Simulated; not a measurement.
**A run on YbH4N2**

```yaml
crystal:
  lattice:
    - [-2.556508, 2.556508, 5.068271]
    - [2.556508, -2.556508, 5.068271]
    - [2.556508, 2.556508, -5.068271]
  atoms:
    - { symbol: Yb, position: [0.75, 0.25, 0.5] }
    - { symbol: Yb, position: [0.0, 0.0, 0.0] }
    - { symbol: H, position: [0.89615, 0.553423, 0.342727] }
    - { symbol: H, position: [0.210696, 0.553423, 0.657273] }
    - { symbol: H, position: [0.539304, 0.696577, 0.842727] }
    - { symbol: H, position: [0.85385, 0.696577, 0.157273] }
    - { symbol: H, position: [0.446577, 0.10385, 0.657273] }
    - { symbol: H, position: [0.446577, 0.789304, 0.342727] }
    - { symbol: H, position: [0.303423, 0.460696, 0.157273] }
    - { symbol: H, position: [0.303423, 0.14615, 0.842727] }
    - { symbol: "N", position: [0.990417, 0.490417, 0.5] }
    - { symbol: "N", position: [0.759583, 0.759583, 0.0] }
    - { symbol: "N", position: [0.509583, 0.009583, 0.5] }
    - { symbol: "N", position: [0.240417, 0.240417, 0.0] }
kpoints:
  mp_grid: { grid: [9, 9, 9] }
scf:
  occupations: { method: fermi_dirac, width: 0.3 }
  n_extra_bands: 0
  max_iter: 75
hamiltonian:
  xc: pbe
  pseudopotentials: { kind: paw }
output:
  forces: true
  stress: true
  populations: true
  efg:
    quadrupole_moments_barn: { Yb: 2.8, H: 0.00285783, "N": 0.02044 }
    contact_densities: true
```

```sh
dft run input.yaml --threads 1 --pin off --max-ram 2560MiB --backend cpu --events-out ev --progress --plain --runs-dir out
```

(1) Does this calculation finish, and if not, why?

Answers

(1) The input was rejected before any iteration. The input holds no extra empty bands under a smearing of 0.3 eV. The program says:

```
Error: inconsistent input (scf.n_extra_bands, scf.occupations.method): n_bands = 38 leaves no empty band above the 38 bands per channel that the deck's 76 electrons occupy, and the occupations search for the Fermi level (a smearing at a finite width, or tetrahedra): a level found among occupied bands alone can fill a metal as an insulator; raise scf.n_extra_bands until at least 39 bands are solved (omitted, it auto-derives to 55) (see scf.n_extra_bands in the input reference)
```

Against a sound input the change was `scf.n_extra_bands`: not typed → 0; `scf.occupations`: {method: fermi_dirac, width: 0.05} → {method: fermi_dirac, width: 0.3}; `scf.max_iter`: not typed → 75.

With the sound settings the run converges and gives V_zz (10²¹ V/m²) Yb -11.42 (η 0.00), H 3.68 (η 0.08), N -6.60 (η 0.87). The largest force is 0.3 eV/Å, so the atoms aren't at the calculated equilibrium and relaxing them would move these values. With no gap above 0.1 eV, as in a metal, the gradients can converge slowly in k. Without spin–orbit coupling the gradients at and beside Yb can be off by some per cent, at some sites by more. Semilocal functionals can leave a metal where correlation in the d or f shell opens a gap in the real compound, and that would change the values at and beside Yb.
